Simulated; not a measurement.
# YN: convergence with n extra bands

Input of the first run (n extra bands 1); the others differ in this setting and in those tied to it:

The input input.yaml:

```yaml
crystal:
  lattice:
    - [0.0, 2.4385, 2.4385]
    - [2.4385, 0.0, 2.4385]
    - [2.4385, 2.4385, 0.0]
  atoms:
    - { symbol: "Y", position: [-0.004364, 0.002495, 0.001716] }
    - { symbol: "N", position: [0.503708, 0.500596, 0.498419] }
kpoints:
  mp_grid: { grid: [5, 5, 5] }
scf:
  occupations: { method: fermi_dirac, width: 0.05 }
  n_extra_bands: 1
hamiltonian:
  xc: pbe
  pseudopotentials: { kind: all_electron, lapw: { basis_error: 0.001 } }
output:
  forces: true
  stress: true
  eigenvalues: true
```

Potentials or basis: all-electron LAPW, scalar-relativistic.

The run is started by

```sh
$ dft run input.yaml --threads 1 --pin off --max-ram 3072MiB --backend cpu --events-out ev --progress --plain --runs-dir out
```

The cell isn't the ideal one: atoms moved at random, drawn with an rms of 0.02 Å.

Hardware: 1 thread of Arm Neoverse V1, with other jobs on the host.

| n extra bands | energy less the tightest run, at zero smearing (meV/atom) | SCF cycles | CPU time (s) | peak memory (GiB) |
| --- | --- | --- | --- | --- |
| 1 | 0.00 | 8 | 15 | 0.28 |
| 2 | 0.00 | 8 | 15 | 0.28 |
| 4 | 0.00 | 8 | 16 | 0.28 |
| 8 | 0.00 | 8 | 19 | 0.29 |
| 16 | 0.00 | 8 | 25 | 0.32 |
| 32 | 0.00 | 9 | 43 | 0.36 |

Against the tightest run, the energy stays within 1 meV/atom from 1 on. The tightest run that finished is the yardstick and may itself not be fully converged.

Caveat, for the tightest run too: the k mesh is coarse (spacing up to 0.45 Å⁻¹), so the values aren't converged; an odd mesh through Γ misses points on the zone boundary, where band edges often lie.
